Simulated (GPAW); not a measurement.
C:

```
C
1.0
     2.52210    0.00000    0.00000
    -1.26105    2.18420    0.00000
     0.00000    0.00000    8.23710
C
8
Cartesian
  1.2611 0.7281 6.9501
  0.0000 1.4561 2.8315
  0.0000 1.4561 1.2870
  1.2611 0.7281 5.4056
  0.0000 0.0000 7.4649
  0.0000 0.0000 3.3463
  0.0000 0.0000 0.7722
  0.0000 0.0000 4.8908
```

This is a hexagonal form of diamond, not graphite.

| Quantity | Value |
| --- | --- |
| Program | GPAW 26.7.0 |
| Task | relaxation of cell and atoms |
| Functional | BLYP |
| Potentials or basis | PAW data sets generated in the run's folder for this functional |
| Cutoff | 800 eV |
| Basis | pw |
| k mesh | 7 × 7 × 2 |
| Occupations | fermi-dirac, width 0.05 eV |
| Spin | no spin polarisation |

At the start: pressure 11.1 GPa; volume 5.67 Å³/atom.

Task: How do energy, volume and symmetry change on relaxing?

Result: Over 22 steps the energy falls by 8.2 meV/atom and the volume is 5.82 Å³/atom (+2.6 %); space group P6_3/mmc (No. 194, to 0.05 Å).

Step by step:
| step | energy change (eV) | largest force (eV/Å) | pressure (GPa) | volume (Å³) |
| --- | --- | --- | --- | --- |
| 1 | 0.0000 | 0.3377 | 11.15 | 45.38 |
| 2 | -0.0123 | 0.1596 | 10.45 | 45.44 |
| 3 | -0.0247 | 0.0990 | 9.16 | 45.58 |
| 4 | -0.0340 | 0.2565 | 7.35 | 45.77 |
| 5 | -0.0473 | 0.2329 | 5.15 | 46.00 |
| 6 | -0.0602 | 0.1062 | 2.76 | 46.25 |
| 7 | -0.0642 | 0.1298 | 0.36 | 46.52 |
| 8 | -0.0645 | 0.1138 | 0.35 | 46.52 |
| 9 | -0.0649 | 0.0839 | 0.34 | 46.52 |
| 10 | -0.0654 | 0.0486 | 0.33 | 46.52 |
| 11 | -0.0656 | 0.0103 | 0.32 | 46.52 |
| 12 | -0.0655 | 0.0401 | 0.29 | 46.53 |
| 13 | -0.0655 | 0.0388 | 0.29 | 46.53 |
| 14 | -0.0655 | 0.0363 | 0.28 | 46.53 |
| 15 | -0.0655 | 0.0325 | 0.28 | 46.53 |
| 16 | -0.0655 | 0.0277 | 0.27 | 46.53 |
| 17 | -0.0656 | 0.0221 | 0.27 | 46.53 |
| 18 | -0.0656 | 0.0158 | 0.26 | 46.53 |
| 19 | -0.0656 | 0.0112 | 0.25 | 46.53 |
| 20 | -0.0656 | 0.0060 | 0.24 | 46.53 |
| 21 | -0.0657 | 0.0055 | 0.23 | 46.53 |
| 22 | -0.0657 | 0.0117 | 0.21 | 46.54 |

Final structure:
```
CELL_PARAMETERS angstrom
2.53554 0.00000 0.00000
-1.26777 2.19584 0.00000
0.00000 0.00000 8.35822
ATOMIC_POSITIONS crystal
C 0.66667 0.33333 0.84451
C 0.33333 0.66667 0.34451
C 0.33333 0.66667 0.15549
C 0.66667 0.33333 0.65549
C 0.00000 0.00000 0.90700
C 0.00000 0.00000 0.40700
C 0.00000 0.00000 0.09300
C 0.00000 0.00000 0.59300
```

Caveat: the k mesh is coarse; the real-space grid changes only in steps as the cell moves.

Timing: the BLYP cell relaxation behind this (8 atoms in its input) needed 7 min of wall time on one thread of Arm Neoverse V1. The host was shared, so the time is rough.
